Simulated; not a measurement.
# CuCl2 (I4/mmm): a series of runs

The runs below take CuCl2 through band structure, with PBE, LDA.

Everything below comes from runs of the program. Logs are shortened: lines on timing, memory, paths and dates and some standing lists are left out, and cuts for length are marked.

### 1 The structure

Symmetry: I4/mmm, No. 139, tetragonal system. Conventional cell: a = 4.510 Å, b = 4.510 Å, c = 13.720 Å, α = 90.00°, β = 90.00°, γ = 90.00°. Around Cu (site symmetry 4/mmm) lie 4 Cl at 2.25 Å. Cl (site symmetry mmm) has 2 Cu at 2.25 Å as nearest neighbours.

Measurements of this composition are mostly on another form, of space group No. 12.

### 2 Band structure, PBE

Contents of input.yaml:

```yaml
crystal:
  lattice:
    - [-2.254859, 2.254859, 6.859903]
    - [2.254859, -2.254859, 6.859903]
    - [2.254859, 2.254859, -6.859903]
  atoms:
    - { symbol: Cu, position: [0.0, 0.0, 0.0] }
    - { symbol: Cl, position: [0.0, 0.5, 0.5] }
    - { symbol: Cl, position: [0.5, 0.0, 0.5] }
hamiltonian:
  xc: pbe
  pseudopotentials: { kind: paw }
kpoints:
  mp_grid: { grid: [8, 8, 8] }
  band_path:
    path:
      - [[0.0, 0.0, 0.0], [-0.5, 0.5, 0.0], [-0.5, 0.5, -0.0540222707], [-0.2770111353, 0.2770111353, -0.2770111353], [0.0, 0.0, 0.0], [0.5, 0.5, -0.5], [0.2770111353, 0.7229888647, -0.7229888647], [0.0, 0.5, -0.5], [-0.25, 0.75, -0.25], [0.0540222707, 0.9459777293, -0.5], [0.5, 0.5, -0.5]]
      - [[-0.5, 0.5, 0.0], [-0.25, 0.75, -0.25]]
    npoints: 14
scf:
  occupations: { method: fermi_dirac, width: 0.05 }
  n_extra_bands: 7
output:
  forces: true
  stress: true
  eigenvalues: true
  fatbands: true
```

Potentials or basis: built-in PAW.

Launch:

```bash
dft run input.yaml --threads 2 --pin off --max-ram 5632MiB --backend cpu --events-out ev --progress --plain --runs-dir out
```

What it wrote:

```text
Warning: RAYON_NUM_THREADS=2 ignored (pool sized by the plan → 2); use --threads N
basis.fft_grid_basis auto: the FFT boxes are laid along the combinations [[1, 0, 1], [0, 1, 1], [0, 0, 1]] of the cell's own vectors, 4.510, 4.510 and 7.565 Å long. The dense box has 32×32×54 points. Along the cell's own vectors, as sized, it would have 54×54×54, 2.85 times as many. Of the 16 symmetry operations that the crystal satisfies within crystal.symmetry.tolerance (time reversal apart; of a slab, those that keep its plane) the dense box along the cell's own vectors carries 16, and the one as laid loses 12 of those. basis.fft_grid_basis: typed keeps the cell's own vectors: state it where this run's energies or levels are differenced outside the engine with another run's, or held beside a run that keeps those vectors.
scf.n_extra_bands = 7 over 17 filled bands (N_el = 33.0): the run solves 24 bands
Engine: dft, aarch64-unknown-linux-gnu
Pseudopotentials: kind: paw
Pseudopotential: Cu, paw, valence charge 19, recommended cutoff 420 eV (normal), Cu.paw
Pseudopotential: Cl, paw, valence charge 7, recommended cutoff 420 eV (normal), Cl.paw
Functional definition: PBE
  parameter kappa = 0.804
  parameter beta = 0.06672455060314922
  exchange = pbe_x(kappa = kappa, mu = beta*pi^2/3)
  correlation = pbe_c(beta = beta)
Crystal: 3 atoms, lattice volume = 139.514 Å³
Basis set: ecut = 420 eV, 2759 PW (Γ), FFT grids on a1+a3, a2+a3, a3, exchange–correlation on 64×64×108 points (8 copies of the dense FFT grid, shifted against one another)
Bands: 24, of which v1, the nominal top of the filled ones, is band 17 counted from 1 (16 counted from 0)
Symmetry: 16 space group operations
Space group: I4/mmm (ITA 139), of the structure as read, at distance tolerance 5.2e-5 Å
k-points: 59 of 512
Non-local potential: Cu, projectors of the file, l = 0: 3, l = 1: 2, l = 2: 3, l = 3: 1
Non-local potential: Cl, projectors of the file, l = 0: 2, l = 1: 2, l = 2: 2
PAW form: soft (Blöchl's): semilocal exchange-correlation on the pseudo side does not see the compensation charge
PAW one-centre angular grid: Cu, 590 points (default); XC on 64 Gauss nodes
PAW one-centre angular grid: Cl, 110 points (default); XC on 64 Gauss nodes
Initial density: superposition of atomic densities (neutral atoms: chi_scale 0, normalization atom), corrected by the library's trained network
Initial wavefunctions: pseudopotential atomic-orbital guess
Functional: x = pbe(κ = 0.804, μ = 0.2195149727645171), c = pbe(β = 0.06672455060314922)
SCF iter   1: F=—  HF=-8785.132154 eV  |F-HF|=—  |Δ(HF+E_count)|=         —  Δρ=7.93e-3  dr2=7.45e-2  ethr=1.77e-3  ⟨swp⟩=6.4  Hψ=7549  notcnv=0  defer=18
preconditioner: auto → LDOS  [insulator: Δε(μ)=0.158 eV  Ē_g=11.905 eV  σ=0.050 eV  W_gap=0.56  n_scr=24 (ndim 8)  ℏωp=15.7 eV  f_vac=0.524  D(μ)=1.21/eV (n_scr^D=2)  ε∞_Penn≈2.7  β→1.0]
SCF iter   2: F=—  HF=-8785.125186 eV  |F-HF|=—  |Δ(HF+E_count)|=   6.97e-3  Δρ=7.49e-3  dr2=5.27e-2  ethr=2.26e-4  ⟨swp⟩=2.8  Hψ=2588  notcnv=0  defer=155
SCF iter   3: F=—  HF=-8785.124060 eV  |F-HF|=—  |Δ(HF+E_count)|=   1.13e-3  Δρ=3.27e-3  dr2=1.04e-2  ethr=1.60e-4  ⟨swp⟩=2.0  Hψ=2015  notcnv=0  defer=155
SCF iter   4: F=—  HF=-8785.122553 eV  |F-HF|=—  |Δ(HF+E_count)|=   1.51e-3  Δρ=8.54e-4  dr2=7.39e-4  ethr=3.17e-5  ⟨swp⟩=1.8  Hψ=1770  notcnv=0  defer=155
SCF iter   5: F=—  HF=-8785.122462 eV  |F-HF|=—  |Δ(HF+E_count)|=   9.14e-5  Δρ=5.62e-5  dr2=2.43e-6  ethr=2.24e-6  ⟨swp⟩=2.1  Hψ=1923  notcnv=0  defer=155
SCF iter   6: F=—  HF=-8785.122459 eV  |F-HF|=—  |Δ(HF+E_count)|=   3.25e-6  Δρ=1.74e-5  dr2=3.43e-7  ethr=7.36e-9  ⟨swp⟩=2.1  Hψ=2150  notcnv=0  defer=155
SCF iter   7: F=-8785.122459 eV  HF=-8785.122459 eV  |F-HF|=8.39e-8  |Δ(HF+E_count)|=   5.20e-9  Δρ=8.44e-6  dr2=9.06e-8  ethr=3.03e-10  ⟨swp⟩=9.5  Hψ=6662  notcnv=0
SCF 1 converged in 7 iterations: F = -8785.122459 eV  dr2 = 9.06e-8
NSCF: frozen V_eff on 156 k-points
SCF converged after 7 iterations
Free energy (F): -8785.122459 eV
Harris-Foulkes:  -8785.122459 eV  (|F-HF|=8.39e-8)
Internal energy: -8785.105156 eV  (E = F + TS)
E sigma→0 (E₀):  -8785.113807 eV
Entropy (-TS):   -0.017303 eV (-5.768 meV/atom)
Fermi energy:    -1.847998 eV
--- Per-component energies (eV) ---
  E_band       = -795.284368
  E_kinetic    = 618.845489
  E_local      = -9458.825179  (includes V_loc(G=0)·N_el)
  E_nonlocal   = 453.169967
  E_hartree    = 4200.110385
  E_xc         = -300.534974
  E_vxc        = -355.177391  (∫ρ·V_xc dr)
  E_paw        = -2985.885897  (= ΣΔE_a)
  E_vpaw       = -453.546457  (= ΣTr[D̂ρ^β])
  E_aug_tail   = 0.000457  (compensation charges beyond the density's cutoff)
  E_ewald      = -1311.985403
  E_smearing   = -0.017303  (= −TS)
  E_closure    = 0.000000  (closes the sum)
  Σ components = -8785.122459   (vs F -8785.122459, Δ=0.00e0)
--- Forces (eV/Å), atoms counted from 1 ---
  atom   1  Cu     0.00000000     0.00000000     0.00000000
  atom   2  Cl    -0.00000000     0.00000000     0.00000000
  atom   3  Cl     0.00000000     0.00000000    -0.00000000
  max |Σ_I F_I| component: 2.88e-29 eV/Å
--- Stress (GPa, compression-positive) ---
        0.435222       0.000000       0.000000
        0.000000       0.435222      -0.000000
       -0.000000      -0.000000      -0.010201
  P = ⅓ Tr σ = 0.2867 GPa (2.867 kbar)
--- Band table (eV; the first three rows and the last of 59) ---
  k-point 0: bands = ["-113.3873", "-70.9615", "-70.9615", "-70.4006", "-16.4767", "-15.3414", "-5.6497", "-5.6497", "-4.1809", "-3.8074", "-3.4679", "-3.3622", "-3.3622", "-3.1427", "-2.8336", "-2.5210", "-2.5210", "1.3261", "3.9074", "6.0683", "7.1443", "8.3210", "8.3210", "8.5828"]
  k-point 1: bands = ["-113.3873", "-70.9615", "-70.9615", "-70.4006", "-16.3832", "-15.4051", "-5.9921", "-5.7112", "-4.2215", "-4.0910", "-3.6083", "-3.2719", "-3.1937", "-3.1104", "-2.6897", "-2.6318", "-2.1951", "1.9864", "4.1757", "5.6620", "7.5646", "7.6639", "8.4411", "8.8953"]
  k-point 2: bands = ["-113.3872", "-70.9615", "-70.9615", "-70.4006", "-16.1407", "-15.5522", "-6.7553", "-5.8783", "-4.8576", "-4.2809", "-3.9691", "-3.0049", "-2.7937", "-2.7485", "-2.6478", "-2.3753", "-1.4180", "3.3756", "4.7077", "4.9995", "7.2080", "8.2035", "8.4046", "9.0865"]
  k-point 58: bands = ["-113.3872", "-70.9615", "-70.9615", "-70.4006", "-16.4766", "-15.3414", "-5.6500", "-5.6500", "-4.1996", "-3.8074", "-3.4680", "-3.3621", "-3.3621", "-3.1397", "-2.8308", "-2.5211", "-2.5211", "1.3998", "4.2265", "5.4568", "7.8414", "8.0711", "8.5866", "8.5909"]
```

Wall time 11 s (2 threads of Arm Neoverse V2, shared host); peak memory 0.51 GiB.

What came out:

- Free energy: -8785.1225 eV
- Pressure: 0.3 GPa
- Band gap on the k mesh: none (metal or under the smearing width)

Levels at the corners of the path, in eV from the Fermi level:
| point | band 13 | band 14 | band 15 | band 16 | band 17 | band 18 | band 19 | band 20 |
| --- | --- | --- | --- | --- | --- | --- | --- | --- |
| Γ | -1.51 | -1.29 | -0.99 | -0.67 | -0.67 | 3.17 | 5.76 | 7.92 |
| X | -0.81 | -0.31 | -0.31 | 0.21 | 1.96 | 5.33 | 8.22 | 8.37 |
| Y | -0.81 | -0.35 | -0.32 | 0.15 | 1.84 | 5.39 | 7.93 | 8.32 |
| S | -1.51 | -1.34 | -0.55 | -0.43 | -0.35 | 6.41 | 6.46 | 7.94 |
| Γ | -1.51 | -1.29 | -0.99 | -0.67 | -0.67 | 3.17 | 5.76 | 7.92 |
| Z | -1.51 | -1.29 | -0.98 | -0.67 | -0.67 | 3.25 | 6.07 | 7.30 |
| S1 | -1.51 | -1.34 | -0.55 | -0.43 | -0.35 | 6.41 | 6.46 | 7.94 |
| N | -1.51 | -1.34 | -0.54 | -0.42 | -0.33 | 6.45 | 6.53 | 8.02 |
| P | -0.81 | -0.31 | -0.31 | 0.21 | 1.96 | 5.33 | 8.14 | 8.38 |
| Y1 | -0.81 | -0.35 | -0.32 | 0.15 | 1.84 | 5.39 | 7.93 | 8.32 |
| Z | -1.51 | -1.29 | -0.98 | -0.67 | -0.67 | 3.25 | 6.07 | 7.30 |
| X | -0.81 | -0.31 | -0.31 | 0.21 | 1.96 | 5.33 | 8.22 | 8.37 |
| P | -0.81 | -0.31 | -0.31 | 0.21 | 1.96 | 5.33 | 8.14 | 8.38 |

Caveat: an odd number of electrons without spin polarisation forces a metal; a magnetic or distorted state may lie lower; the run has no spin polarisation; semilocal functionals often make such compounds metallic where correlation or magnetic order opens a gap, which also shifts bond lengths. With open d or f shells a metallic result of PBE can be an artefact of self-interaction; +U or a hybrid may open a gap.

### 3 Band structure, LDA

input.yaml: that of step 2 with these lines changed.

```diff
@@ -10,3 +10,3 @@
 hamiltonian:
-  xc: pbe
+  xc: lda
   pseudopotentials: { kind: paw }
@@ -26,2 +26,2 @@
   eigenvalues: true
-  fatbands: true
+  fatbands: false
```

Potentials or basis: built-in PAW.

Launch:

```bash
dft run input.yaml --threads 2 --pin off --max-ram 5632MiB --backend cpu --events-out ev --progress --plain --runs-dir out
```

What it wrote:

```text
Warning: RAYON_NUM_THREADS=2 ignored (pool sized by the plan → 2); use --threads N
basis.fft_grid_basis auto: the FFT boxes are laid along the combinations [[1, 0, 1], [0, 1, 1], [0, 0, 1]] of the cell's own vectors, 4.510, 4.510 and 7.565 Å long. The dense box has 32×32×54 points. Along the cell's own vectors, as sized, it would have 54×54×54, 2.85 times as many. Of the 16 symmetry operations that the crystal satisfies within crystal.symmetry.tolerance (time reversal apart; of a slab, those that keep its plane) the dense box along the cell's own vectors carries 16, and the one as laid loses 12 of those. basis.fft_grid_basis: typed keeps the cell's own vectors: state it where this run's energies or levels are differenced outside the engine with another run's, or held beside a run that keeps those vectors.
scf.n_extra_bands = 7 over 17 filled bands (N_el = 33.0): the run solves 24 bands
[... 3 set-up lines as earlier in the session ...]
[... 64 lines left out ...]
  P = ⅓ Tr σ = -1.8932 GPa (-18.932 kbar)
--- Band table (eV; the first three rows and the last of 59) ---
  k-point 0: bands = ["-112.8389", "-70.8509", "-70.8509", "-70.3055", "-16.6789", "-15.5151", "-5.9594", "-5.9594", "-4.4534", "-4.1110", "-3.8308", "-3.6802", "-3.6802", "-3.4684", "-3.0603", "-2.7829", "-2.7829", "0.8818", "3.7383", "5.7253", "6.5925", "7.9610", "7.9610", "8.1733"]
  k-point 1: bands = ["-112.8389", "-70.8509", "-70.8509", "-70.3055", "-16.5831", "-15.5801", "-6.3106", "-6.0283", "-4.5001", "-4.3962", "-3.9078", "-3.6064", "-3.5021", "-3.4313", "-2.9699", "-2.8784", "-2.4728", "1.5591", "4.0082", "5.2919", "7.0192", "7.3468", "8.1309", "8.4789"]
  k-point 2: bands = ["-112.8389", "-70.8509", "-70.8509", "-70.3055", "-16.3343", "-15.7298", "-7.0879", "-6.2058", "-5.1742", "-4.5665", "-4.2605", "-3.3262", "-3.0852", "-3.0367", "-2.9358", "-2.6331", "-1.7171", "2.9852", "4.3119", "4.8166", "6.8733", "7.7018", "8.2543", "8.7267"]
  k-point 58: bands = ["-112.8389", "-70.8509", "-70.8509", "-70.3055", "-16.6788", "-15.5152", "-5.9596", "-5.9596", "-4.4710", "-4.1110", "-3.8308", "-3.6801", "-3.6801", "-3.4657", "-3.0576", "-2.7829", "-2.7829", "0.9392", "4.1359", "5.0204", "7.3838", "7.7278", "8.1769", "8.1927"]
```

Run time: 9.4 s. Hardware: 2 threads of Arm Neoverse V2, shared host; peak memory 0.49 GiB.

What came out:

| Property | Result |
| --- | --- |
| Free energy | -8644.3985 eV |
| Pressure | -1.9 GPa |
| Band gap on the k mesh | none (metal or under the smearing width) |

Levels at the corners of the path, in eV from the Fermi level:
| point | band 14 | band 15 | band 16 | band 17 | band 18 | band 19 |
| --- | --- | --- | --- | --- | --- | --- |
| Γ | -1.34 | -0.93 | -0.65 | -0.65 | 3.01 | 5.87 |
| X | -0.29 | -0.29 | 0.25 | 1.95 | 5.19 | 8.14 |
| Y | -0.34 | -0.30 | 0.19 | 1.83 | 5.26 | 7.80 |
| S | -1.40 | -0.61 | -0.41 | -0.33 | 6.36 | 6.39 |
| Γ | -1.34 | -0.93 | -0.65 | -0.65 | 3.01 | 5.87 |
| Z | -1.33 | -0.93 | -0.65 | -0.65 | 3.07 | 6.27 |
| S1 | -1.40 | -0.61 | -0.41 | -0.33 | 6.36 | 6.39 |
| N | -1.40 | -0.61 | -0.41 | -0.32 | 6.40 | 6.47 |
| P | -0.29 | -0.29 | 0.25 | 1.95 | 5.19 | 8.10 |
| Y1 | -0.34 | -0.30 | 0.19 | 1.83 | 5.26 | 7.80 |
| Z | -1.33 | -0.93 | -0.65 | -0.65 | 3.07 | 6.27 |
| X | -0.29 | -0.29 | 0.25 | 1.95 | 5.19 | 8.14 |
| P | -0.29 | -0.29 | 0.25 | 1.95 | 5.19 | 8.10 |

Caveat: an odd number of electrons without spin polarisation forces a metal; a magnetic or distorted state may lie lower; the run has no spin polarisation; semilocal functionals often make such compounds metallic where correlation or magnetic order opens a gap, which also shifts bond lengths; the PAW data sets come from PBE, with cores solved anew for the run's functional, which leaves a small shift of forces and pressure. With open d or f shells a metallic result of LDA can be an artefact of self-interaction; +U or a hybrid may open a gap.
